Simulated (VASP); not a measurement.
# Pb in VASP: further runs, part 2 of 2

VASP 6.6.1. The steps go on from the part before.

**3. Single point, PBE (strained and moved within the space group)**

INCAR

```
SYSTEM = C
PREC = Accurate ; ENCUT = 520
EDIFF = 1E-6 ; ISMEAR = 0
SIGMA = 0.1 ; LREAL = .FALSE.
LASPH = .TRUE. ; NELM = 100
ALGO = Fast ; ISIF = 2
LWAVE = .FALSE. ; LCHARG = .TRUE.
GGA = PE ; LELF = .TRUE.
LVHAR = .TRUE. ; NBANDS = 16
```

KPOINTS

```
Automatic mesh
0
G
  21 21 2
  0 0 0
```

POSCAR

```
C
1.0
    2.2864039362      0.0000000000      0.0000000000
   -1.1432019681      1.9800838921      0.0000000000
    0.0000000000      0.0000000000     24.6373945778
C
4
Direct
    0.0000000000      0.0000000000      0.5697598055
    0.0000000000      0.0000000000      0.4302401945
    0.3333333300      0.6666666700      0.4279159041
    0.6666666700      0.3333333300      0.5720840959
```

Potentials or basis: VASP PAW PBE potentials, release 64 (C).

On the command line:

```bash
$ cat potpaw_PBE.64/C/POTCAR > POTCAR
$ mpirun -np 1 vasp_std > vasp.out
```

OUTCAR:

```text
SYSTEM = C
   PREC = Accurate
   ENCUT = 520
   EDIFF = 1E-6
   ISMEAR = 0
   LREAL = .FALSE.
   LASPH = .TRUE.
   NELM = 100
   ISIF = 2
   GGA = PE

 ion  position               nearest neighbor table
   1  0.000  0.000  0.570-   4 1.32   4 1.32   4 1.32
   2  0.000  0.000  0.430-   3 1.32   3 1.32   3 1.32
   3  0.333  0.667  0.428-   2 1.32   2 1.32   2 1.32
   4  0.667  0.333  0.572-   1 1.32   1 1.32   1 1.32

  LATTYP: Found a hexagonal cell.
 ALAT       =     2.2864039362
 C/A-ratio  =    10.7756088886

  Lattice vectors:

 A1 = (   2.2864039362,   0.0000000000,   0.0000000000)
 A2 = (  -1.1432019681,   1.9800838921,   0.0000000000)
 A3 = (   0.0000000000,   0.0000000000,  24.6373945778)

Analysis of symmetry for initial positions (statically):
=====================================================================
 Subroutine PRICEL returns:
 Original cell was already a primitive cell.

 Routine SETGRP: Setting up the symmetry group for a
 hexagonal supercell.

 Subroutine GETGRP returns: Found 12 space group operations
 (whereof 12 operations were pure point group operations)
 out of a pool of 24 trial point group operations.

The static configuration has the point symmetry D_3d.

Analysis of symmetry for dynamics (positions and initial velocities):
=====================================================================
 Subroutine PRICEL returns:
 Original cell was already a primitive cell.

 Routine SETGRP: Setting up the symmetry group for a
 hexagonal supercell.

 Subroutine GETGRP returns: Found 12 space group operations
 (whereof 12 operations were pure point group operations)
 out of a pool of 24 trial point group operations.

The dynamic configuration has the point symmetry D_3d.

 Subroutine INISYM returns: Found 12 space group operations
 (whereof 12 operations are pure point group operations),
 and found     1 'primitive' translations

----------------------------------------------------------------------------------------

                                     Primitive cell

  volume of cell :     111.5402

  direct lattice vectors                    reciprocal lattice vectors
     2.286403936  0.000000000  0.000000000     0.437368036  0.252514554  0.000000000
    -1.143201968  1.980083892  0.000000000     0.000000000  0.505029107  0.000000000
     0.000000000  0.000000000 24.637394578     0.000000000  0.000000000  0.040588707

  length of vectors
     2.286403936  2.286403936 24.637394578     0.505029107  0.505029107  0.040588707

  position of ions in fractional coordinates (direct lattice)
     0.000000000  0.000000000  0.569759805
     0.000000000  0.000000000  0.430240195
     0.333333330  0.666666670  0.427915904
     0.666666670  0.333333330  0.572084096

  ion indices of the primitive-cell ions
   primitive index   ion index
                 1           1
                 2           2
                 3           3
                 4           4

----------------------------------------------------------------------------------------

 KPOINTS: Automatic mesh

Automatic generation of k-mesh.
 Grid dimensions read from file:
[... 23 lines left out ...]
  0.047619  0.000000  0.000000      6.000000
  0.095238  0.000000  0.000000      6.000000
  0.142857  0.000000  0.000000      6.000000
  0.190476  0.000000  0.000000      6.000000
  0.238095  0.000000  0.000000      6.000000
[... 16 lines left out ...]
  0.142857  0.095238  0.000000     12.000000
  0.190476  0.095238  0.000000     12.000000
 [... further k-points ...]
   k-points           NKPTS =     96   k-points in BZ     NKDIM =     96   number of bands    NBANDS=     16
   number of dos      NEDOS =    301   number of ions     NIONS =      4
   total plane-waves  NPLWV =  62208
   dimension x,y,z NGX =    18 NGY =   18 NGZ =  192
   dimension x,y,z NGXF=    36 NGYF=   36 NGZF=  384
   ions per type =               4
   NGX,Y,Z   is equivalent  to a cutoff of  13.09, 13.09, 12.96 a.u.
   NGXF,Y,Z  is equivalent  to a cutoff of  26.18, 26.18, 25.91 a.u.
 SYSTEM =  C
   PREC   = accura    normal or accurate (medium, high low for compatibility)
   ISTART =      0    job   : 0-new  1-cont  2-samecut
   ICHARG =      2    charge: 1-file 2-atom 10-const
   ISPIN  =      1    spin polarized calculation?
   LNONCOLLINEAR =      F non collinear calculations
   LSORBIT =      F    spin-orbit coupling
   LASPH  =      T    aspherical Exc in radial PAW
   ENCUT  =  520.0 eV  38.22 Ry    6.18 a.u.   4.25  4.25 45.81*2*pi/ulx,y,z
   NELM   =    100;   NELMIN=  2; NELMDL= -5     # of ELM steps
   EDIFF  = 0.1E-05   stopping-criterion for ELM
   LREAL  =      F    real-space projection
   EDIFFG = 0.1E-04   stopping-criterion for IOM
   NSW    =      0    number of steps for IOM
   IBRION =     -1    ionic relax: 0-MD 1-quasi-New 2-CG
   NFREE  =      0    steps in history (QN), initial steepest desc. (CG)
   ISIF   =      2    stress and relaxation
   ISYM   =      2    0-nonsym 1-usesym 2-fastsym
   POTIM  = 0.5000    time-step for ionic-motion
   TEBEG  =    0.0;   TEEND  =   0.0 temperature during run
   PSTRESS=    0.0 pullay stress
   NELECT =      16.0000    total number of electrons
   NUPDOWN=      -1.0000    fix difference up-down
   EMIN   =  10.00;   EMAX   =-10.00  energy-range for DOS
   EFERMI =   0.00;   METHOD = LEGACY
   ISMEAR =     0;   SIGMA  =   0.10  broadening in eV -4-tet -1-fermi 0-gaus
   EFERMI_NEDOS =   21; number of points for ismear=-14 and -15
   IALGO  =     68    algorithm
   IMIX   =      4    mixing-type and parameters
     AMIX     =   0.40;   BMIX     =  1.00
     AMIX_MAG =   1.60;   BMIX_MAG =  1.00
  volume/ion in A,a.u.               =      27.89       188.18
  Fermi-wavevector in a.u.,A,eV,Ry     =   0.856981  1.619459  9.992336  0.734416
  Thomas-Fermi vector in A             =   1.973965
   LORBIT       =      0    0 simple, 1 ext, 2 COOP (PROOUT), +10 PAW based schemes
   GGA     = PE    functional components
   LHFCALC =     F    Hartree Fock is set to
   AEXX    =    0.0000 exact exchange contribution
   IVDW    =     0    specifies the selected vdW correction
   LEPSILON=     F    determine dielectric tensor
   LRPA    =     F    only Hartree local field effects (RPA)
 non-spin polarized calculation
 RMM-DIIS sequential band-by-band and
 Gauss-broadening in eV      SIGMA  =   0.10
  energy-cutoff  :      520.00
  volume of cell :      111.54
 maximum number of plane-waves:      3061
 NGX is ok and might be reduce to    18
   NGX =  9   NGY =  9   NGZ = 91

 number of electron      15.9999996 magnetization

 Free energy of the ion-electron system (eV)
  ---------------------------------------------------
  ext. energy  EPLUGINS =         0.00000000
  ---------------------------------------------------
  free energy    TOTEN  =       -35.05585974 eV

  energy without entropy =      -35.05534765  energy(sigma->0) =      -35.05560369

 E-fermi :  -0.9128     XC(G=0):  -3.3215

 val. band max:       -0.9128010768   @ k =   0.3333   0.3333   0.5000
 cond. band min:      -0.6392703964   @ k =   0.3333   0.3333   0.0000
 fundamental gap:      0.2735306804
 Fermi energy:        -0.9128004588

 k-point     1 :       0.0000    0.0000    0.0000
  band No.  band energies     occupation
      1     -22.3526      2.00000
      2     -22.2556      2.00000
      3     -10.5178      2.00000
      4      -9.7972      2.00000
      5      -3.7395      2.00000
      6      -3.7395      2.00000
[... 433 lines left out ...]
      3      -8.4939      2.00000
      4      -8.3627      2.00000
      5      -8.2379      2.00000
      6      -7.6825      2.00000
[... 8 lines left out ...]
     15      10.0478      0.00000
     16      10.1966      0.00000

 [... further k-points ...]

------------------------ aborting loop because EDIFF is reached ----------------------------------------

  FORCE on cell =-STRESS in cart. coord.  units (eV):
  Direction    XX          YY          ZZ          XY          YZ          ZX
  --------------------------------------------------------------------------------------
  -------------------------------------------------------------------------------------
  Total       24.5776140     24.5776140      0.0670133      0.0000000      0.0000000      0.0000000
  in kB      353.0359828    353.0359828      0.9625873      0.0000000      0.0000000      0.0000000
  external PRESSURE =     235.6781843 kB  Pullay stress =       0.0000000 kB

 VOLUME and BASIS-vectors are now :
 -----------------------------------------------------------------------------
  energy-cutoff  :      520.00
  volume of cell :      111.54
      direct lattice vectors                 reciprocal lattice vectors
     2.286403936  0.000000000  0.000000000     0.437368036  0.252514554  0.000000000
    -1.143201968  1.980083892  0.000000000     0.000000000  0.505029107  0.000000000
     0.000000000  0.000000000 24.637394578     0.000000000  0.000000000  0.040588707

 POSITION                                       TOTAL-FORCE (eV/Angst)
 -----------------------------------------------------------------------------------
      0.00000      0.00000     14.03740        -0.000000      0.000000      0.843668
      0.00000      0.00000     10.60000         0.000000     -0.000000     -0.843668
     -0.00000      1.32006     10.54273        -0.000000      0.000000      0.789292
      1.14320      0.66003     14.09466         0.000000     -0.000000     -0.789292
 -----------------------------------------------------------------------------------
    total drift:                                0.000000     -0.000000     -0.000000

  FREE ENERGIE OF THE ION-ELECTRON SYSTEM (eV)
  ---------------------------------------------------
  free  energy   TOTEN  =       -35.0558597364 eV

  energy  without entropy=      -35.0553476531  energy(sigma->0) =      -35.05560369
```

stdout:

```text
POSCAR found type information on POSCAR C
 POSCAR found :  1 types and       4 ions
 scaLAPACK will be used
 LDA part: xc-table for (Slater+PW92), standard interpolation
 POSCAR, INCAR and KPOINTS ok, starting setup
 FFT: planning ... GRIDC
 FFT: planning ... GRID_SOFT
 FFT: planning ... GRID
 WAVECAR not read
 entering main loop
```

Wall time 2.8 min (1 thread of Intel Xeon 6975P-C (Granite Rapids), shared host); peak memory 0.31 GiB.

Results:

```yaml
Free_energy: -35.0559 eV
Largest_force: 0.844 eV/Å
Band_gap_on_the_k_mesh: none (metal or under the smearing width)
```

Forces on the atoms (eV/Å):
```
C    0.000  0.000  0.844
C    0.000  0.000 -0.844
C    0.000  0.000  0.789
C    0.000  0.000 -0.789
```

Levels at points of the mesh, in eV from the Fermi level:
```csv
k point,band 6,band 7,band 8,band 9,band 10,band 11
"(0.00, 0.00, 0.00)",-2.83,-2.82,-2.82,2.60,3.04,3.58
"(0.00, 0.00, 0.50)",-2.83,-2.82,-2.82,2.60,3.03,3.64
```
